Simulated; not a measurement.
# Te2W: the cost of one run

Method: DFT PBE+D3(BJ), scalar-relativistic, plane waves, PAW.

## Step 1: Starting point

Symmetry: P-6m2, No. 187, hexagonal system. The conventional cell has a = 3.500 Å, b = 3.500 Å, c = 21.353 Å, α = 90.00°, β = 90.00°, γ = 120.00°. Te (site symmetry 3m) has 3 W at 2.72 Å as nearest neighbours. W (site symmetry 3m) has 6 Te at 2.72 Å as nearest neighbours. W (site symmetry -6m2) is surrounded by 6 Te at 2.72 Å.

Structure file:

```xyz
9
Lattice="3.4997 0.0000 0.0000 -1.7499 3.0309 0.0000 0.0000 0.0000 21.3531" Properties=species:S:1:pos:R:3 pbc="T T T"
Te    0.0000    0.0000    1.8259
Te    0.0000    2.0206   12.6625
Te    0.0000    2.0206    5.0379
Te    0.0000    2.0206   16.3152
Te    0.0000    2.0206    8.6907
Te    0.0000    0.0000   19.5273
W     0.0000    0.0000   14.4882
W     0.0000    0.0000    6.8649
W     0.0000    2.0206    0.0000
```

It goes back to an entry of the Materials Project, which need not be the stable form.

This cell was relaxed beforehand with the same method: volume 25.17 Å³/atom, gap on the mesh 0.87 eV.

## Step 2: What is varied

The energy is mapped over a normal mode and a strain (zone-centre modes of the cell shown) (x along [1 0 0], y along [1 2 0], z along [0 0 1] of the conventional cell).

The axes are (1) amplitude of mode 4 (9 cm⁻¹), largest displacement in the unstrained cell: 7 values from −0.700 Å; (2) equal normal strain along x, y and z: 7 values from −2.50 %.

Nothing else is relaxed (the pattern is fixed in fractional coordinates). Energies count from the relaxed high-symmetry cell. Points are written as (first, second).

The modes come from a phonon run on the reference cell, made beforehand.

The patterns, per unit of each coordinate (Å):

```
atom      x1     y1     z1
 Te1  -0.033  0.000  0.000
 Te2   1.000  0.000  0.000
 Te3  -0.947  0.000  0.000
 Te4   0.947  0.000  0.000
 Te5  -1.000  0.000  0.000
 Te6   0.033  0.000  0.000
  W7   0.972  0.000  0.000
  W8  -0.972  0.000  0.000
  W9   0.000  0.000  0.000
```

## Step 3: Grid point (0.000 Å, −2.50 %)

The input, input.yaml:

```yaml
crystal:
  lattice:
    - [3.41224212, 0.0, 0.0]
    - [-1.70612106, 2.9550883598, 0.0]
    - [0.0, 0.0, 20.8192918273]
  atoms:
    - { symbol: Te, position: [0.0, 0.0, 0.0855078427] }
    - { symbol: Te, position: [0.3333333333, 0.6666666667, 0.5930031633] }
    - { symbol: Te, position: [0.3333333333, 0.6666666667, 0.2359315455] }
    - { symbol: Te, position: [0.3333333333, 0.6666666667, 0.7640684545] }
    - { symbol: Te, position: [0.3333333333, 0.6666666667, 0.4069968367] }
    - { symbol: Te, position: [0.0, 0.0, 0.9144921573] }
    - { symbol: W, position: [0.0, 0.0, 0.678506369] }
    - { symbol: W, position: [0.0, 0.0, 0.321493631] }
    - { symbol: W, position: [0.3333333333, 0.6666666667, 0.0] }
basis:
  ecutwfc: 420
kpoints:
  mp_grid: { grid: [9, 9, 2] }
hamiltonian:
  xc: pbe
  pseudopotentials: { kind: paw, paw: { folder: soft_1 } }
  dispersion: d3bj
scf:
  occupations: { method: gaussian, width: 0.05 }
output:
  forces: true
  stress: true
  eigenvalues: true
```

Started as:

```
> dft run input.yaml --threads 4 --pin off --max-ram 8192MiB --backend cpu --events-out ev --progress --plain --runs-dir out
```

**Question.** How long does this run take on 4 threads of Arm Neoverse N1, shared host, and how much memory does it need?

About 19 s, with a peak of 0.82 GiB.
